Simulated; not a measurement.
## TePd: convergence with k mesh

TePd:

```xyz
4
Lattice="4.1521 0.0000 0.0000 -2.0760 3.5958 0.0000 0.0000 0.0000 5.6719" Properties=species:S:1:pos:R:3 pbc="T T T"
Te    2.0761    1.1986    4.2539
Te    0.0000    2.3972    1.4180
Pd    0.0000    0.0000    2.8359
Pd    0.0000    0.0000    0.0000
```

* Program: an electronic-structure code
* Task: convergence study
* Functional: r2SCAN
* Potentials or basis: built-in PAW
* Cutoff: 500 eV (not typed: the program's choice for these potentials)
* k mesh: 2 × 2 × 2
* Occupations: fermi-dirac, width 0.1 eV
* Spin: no spin polarisation
* Hubbard terms: Pd d U = 8 eV

These are the settings of the first run; the series varies k mesh, with any setting tied to it.

Hardware: 2 threads of Arm Neoverse V2 (shared host).

Task: The values tried are 2 × 2 × 2, 3 × 3 × 2, 4 × 4 × 3, 5 × 5 × 4, 7 × 7 × 4, 8 × 8 × 6, 10 × 10 × 7, 12 × 12 × 8, loosest first. From which on does the pressure stay within 0.1 GPa of the tightest run that finished?

Result: From 7 × 7 × 4 on.

| k mesh | energy less the tightest run, at zero smearing (meV/atom) | pressure (GPa) | SCF cycles | CPU time (s) | peak memory (GiB) |
| --- | --- | --- | --- | --- | --- |
| 2 × 2 × 2 | 101.43 | 3.76 | 8 | 4.5 | 0.52 |
| 3 × 3 × 2 | 88.15 | 3.76 | 8 | 5.9 | 0.53 |
| 4 × 4 × 3 | -6.36 | 3.47 | 8 | 6.9 | 0.55 |
| 5 × 5 × 4 | 9.63 | 3.14 | 9 | 10 | 0.61 |
| 7 × 7 × 4 | 4.79 | 3.43 | 9 | 15 | 0.65 |
| 8 × 8 × 6 | -1.40 | 3.38 | 9 | 23 | 0.73 |
| 10 × 10 × 7 | 0.23 | 3.41 | 9 | 31 | 0.8 |
| 12 × 12 × 8 | 0.00 | 3.40 | 9 | 51 | 0.98 |

Against the tightest run, the energy stays within 1 meV/atom from 10 × 10 × 7 on. Meshes of other sizes hit other points, so gaps and Fermi surfaces needn't settle smoothly. The tightest run that finished is the yardstick and may itself not be fully converged.

Caveat, for the tightest run too: U without spin polarisation on a metal has little footing; the PAW data sets come from PBE, with cores solved anew for the run's functional, which leaves a small shift of forces and pressure; the U is typed as a test and isn't derived for this compound. The run has no spin-orbit coupling, so splittings on Te are missing.
